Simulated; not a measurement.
All cells below were computed with PBEsol (plane-wave PAW, no spin polarisation, atoms fixed as given).

Problem. Which of them gave these results: gap on the mesh 1.87 eV, pressure 4.1 GPa, largest force 0.60 eV/Å, largest positive Bader charge +2.20 e?
A.
NbSi2 (420 eV, 8×8×5 mesh on the cell that ran, as a rule the primitive one, fermi-dirac 0.1 eV)
```
Si Nb
1.0
     4.85463    0.00000    0.00000
    -2.42731    4.20423    0.00000
     0.00000    0.00000    6.67233
Si Nb
6 3
Direct
  0.16700 0.33400 0.00000
  0.83300 0.16700 0.66667
  0.66600 0.83300 0.33333
  0.83300 0.66600 0.00000
  0.16700 0.83300 0.66667
  0.33400 0.16700 0.33333
  0.50000 0.00000 0.00000
  0.50000 0.50000 0.66667
  0.00000 0.50000 0.33333
```
B.
TiPbO3 (420 eV, 7×7×6 mesh on the cell that ran, as a rule the primitive one, fermi-dirac 0.0359 eV)
```cif
data_structure
_symmetry_space_group_name_H-M 'P4mm'
_symmetry_Int_Tables_number 99
_cell_length_a 3.8708
_cell_length_b 3.8708
_cell_length_c 4.0499
_cell_angle_alpha 90.000
_cell_angle_beta 90.000
_cell_angle_gamma 90.000
_cell_volume 60.68
loop_
_atom_site_label
_atom_site_type_symbol
_atom_site_symmetry_multiplicity
_atom_site_Wyckoff_symbol
_atom_site_fract_x
_atom_site_fract_y
_atom_site_fract_z
_atom_site_occupancy
Pb1 Pb 1 a 0.00000 0.00000 0.00000 1
Ti1 Ti 1 b 0.50000 0.50000 0.53250 1
O1 O 1 b 0.50000 0.50000 0.09600 1
O2 O 2 c 0.50000 0.00000 0.59600 1
```
C.
La3Al (420 eV, 6×6×6 mesh on the cell that ran, as a rule the primitive one, fermi-dirac 0.0357 eV)
Space group P6_3/mmc (No. 194). a = 7.165 Å, b = 7.165 Å, c = 5.546 Å, α = 90.00°, β = 90.00°, γ = 120.00°
```json
{"atom": "Al", "site": "2c", "symmetry": "-6m2", "x": "0.3333", "y": "0.6667", "z": "0.2500"}
{"atom": "La", "site": "6h", "symmetry": "mm2", "x": "0.8238", "y": "0.6476", "z": "0.2500"}
```

Solution. B. The others gave NbSi2: no gap, -8.1 GPa; La3Al: no gap, -2.3 GPa.

Origins: NbSi2, a database entry at a rescaled volume; TiPbO3, a database entry at a rescaled volume; La3Al, a known structure type with other elements, at an estimated volume. Caveats for one or more cells: no spin-orbit coupling, which can shift this gap by tenths of an eV; the mesh misses a band edge that the path finds; many states at the Fermi level without spin polarisation, so a magnetic state may lie lower.

Timing: 3 timed runs behind this (inputs of 5 to 9 atoms) took 53 s to 2.1 min of wall time each, on one thread (processor not recorded). The program was a development build.
